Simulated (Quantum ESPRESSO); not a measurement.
# ScRu3C in Quantum ESPRESSO: convergence with k mesh

Input of the first run (k mesh 1 × 1 × 1); the others differ in this setting and in those tied to it:

The input pw.in:

```
&CONTROL
  calculation = 'scf'
  prefix = 'pwscf'
  outdir = './tmp'
  pseudo_dir = './pseudo'
  tprnfor = .true.
  tstress = .true.
  disk_io = 'nowf'
/
&SYSTEM
  ibrav = 0
  nat = 5
  ntyp = 3
  ecutwfc = 45
  ecutrho = 360
  nbnd = 42
  occupations = 'smearing'
  smearing = 'fd'
  degauss = 0.00367493
/
&ELECTRONS
  conv_thr = 1d-09
  electron_maxstep = 120
  mixing_beta = 0.5
/
ATOMIC_SPECIES
Ru   101.0700 ru_pbesol_v1.2.uspp.F.UPF
Sc    44.9559 sc_pbesol_v1.uspp.F.UPF
C     12.0110 c_pbesol_v1.2.uspp.F.UPF
CELL_PARAMETERS angstrom
   4.0613066200    0.0000000000    0.0000000000
   0.0000000000    4.0613066200    0.0000000000
   0.0000000000    0.0000000000    4.0613066200
ATOMIC_POSITIONS crystal
Ru     0.5030910000    0.4987560000   -0.0004950000
Ru     0.4974310000    0.0003600000    0.5049670000
Ru    -0.0008030000    0.4981340000    0.5004670000
Sc    -0.0006640000   -0.0017380000    0.0043890000
C      0.4997510000    0.5079970000    0.5003640000
K_POINTS automatic
1 1 1 0 0 0
```

Potentials or basis: GBRV 1.5 PBEsol.

Command:

```console
$ OMP_NUM_THREADS=1 pw.x -in pw.in > pw.out
```

The cell isn't the ideal one: atoms moved at random, drawn with an rms of 0.02 Å.

The cell comes from a database or a generator and needn't be the stable form of this composition.

Hardware: 1 thread of Arm Neoverse V1, on a shared host.

Problem. The values tried are 1 × 1 × 1, 2 × 2 × 2, 3 × 3 × 3, 4 × 4 × 4, 5 × 5 × 5, 6 × 6 × 6, loosest first. From which on does the largest force stay within 0.005 eV/Å of the tightest run that finished?

Solution. From 4 × 4 × 4 on.

```csv
k mesh,"energy less the tightest run, at zero smearing (meV/atom)",pressure (GPa),largest force (eV/Å),SCF cycles,CPU time (s),peak memory (GiB)
1 × 1 × 1,864.07,-2.77,1.070,15,18,0.23
2 × 2 × 2,110.29,-5.37,0.249,13,32,0.24
3 × 3 × 3,30.27,-4.79,0.299,14,49,0.25
4 × 4 × 4,-10.74,-5.74,0.329,13,95,0.28
5 × 5 × 5,2.73,-5.66,0.328,13,150,0.32
6 × 6 × 6,0.00,-5.52,0.330,13,260,0.4
```

Not settled before the last step: the energy (to 1 meV/atom), the pressure (to 0.1 GPa). Meshes of other sizes hit other points, so gaps and Fermi surfaces needn't settle smoothly. The tightest run that finished is the yardstick and may itself not be fully converged.

Quantum ESPRESSO was version 7.5.
